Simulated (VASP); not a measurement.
# LiBr under changes of volume

One of the cells (25.333 Å³/atom); the others are scaled copies at fixed shape and fractional positions:

```
Br Li
1.0
     4.16729    0.00000    0.00000
    -2.08364    3.60898    0.00000
     0.00000    0.00000    6.73762
Br Li
2 2
Cartesian
  0.0000 2.4060 6.7250
  2.0836 1.2030 3.3562
  0.0000 2.4060 2.5392
  2.0836 1.2030 5.9081
```

The cell comes from a database or a generator and needn't be the stable form of this composition.

```yaml
Program: VASP 6.6.1
Functional: PBE
Potentials_or_basis: VASP PAW PBE potentials, release 64 (Br, Li_sv)
Cutoff: 520 eV
k_mesh: 8 × 8 × 4
Occupations: fermi-dirac, width 0.05 eV
Spin: no spin polarisation
```

| volume (Å³/atom) | energy over the lowest point (meV/atom) | gap on the mesh (eV) | largest force (eV/Å) |
| --- | --- | --- | --- |
| 23.346 | ? | ? | ? |
| 23.843 | 8.92 | 5.12 | 0.005 |
| 24.339 | 4.53 | 5.06 | 0.004 |
| 25.333 | 0.22 | 4.96 | 0.003 |
| 25.830 | 0.00 | 4.91 | 0.003 |
| 26.326 | 0.92 | 4.86 | 0.002 |

Question: What does the run at 23.346 Å³/atom give?

Answer: Energy over the lowest point 14.99 meV/atom; gap on the mesh 5.18 eV; largest force 0.005 eV/Å.

Worked out: A Birch-Murnaghan fit of order 3 (a polynomial in V^(-2/3)) to the other rows has its minimum at 25.67 Å³/atom with B0 = V·E''(V) = 19.4 GPa and B' = 4.4 at fixed shape and positions, which overstates the stiffness. It gives 15.03 meV/atom at 23.346 Å³/atom, against the run's 14.99. A straight line through the other rows of the gap, of slope -2.6 eV per unit of ln V (its deformation potential), extrapolates to 5.17 eV, against the run's 5.18.

Energies are extrapolated to zero smearing.

Caveats: the cutoff is under 1.25 times the usual one of these potentials, so pressure, stress and relaxed cells hold a basis-set (Pulay) error.

A mesh can miss the band edges. Spin-orbit coupling on Br is left out.

Run times: 6 timed runs behind this (PBE equation of state; inputs of 4 atoms) took 36 to 53 s of wall time each (median 45 s), on one MPI rank of Intel Xeon Platinum 8488C (Sapphire Rapids). Launch command: `mpirun -np 1 vasp_std > vasp.out`. The hosts were shared with other jobs, which can slow a run.
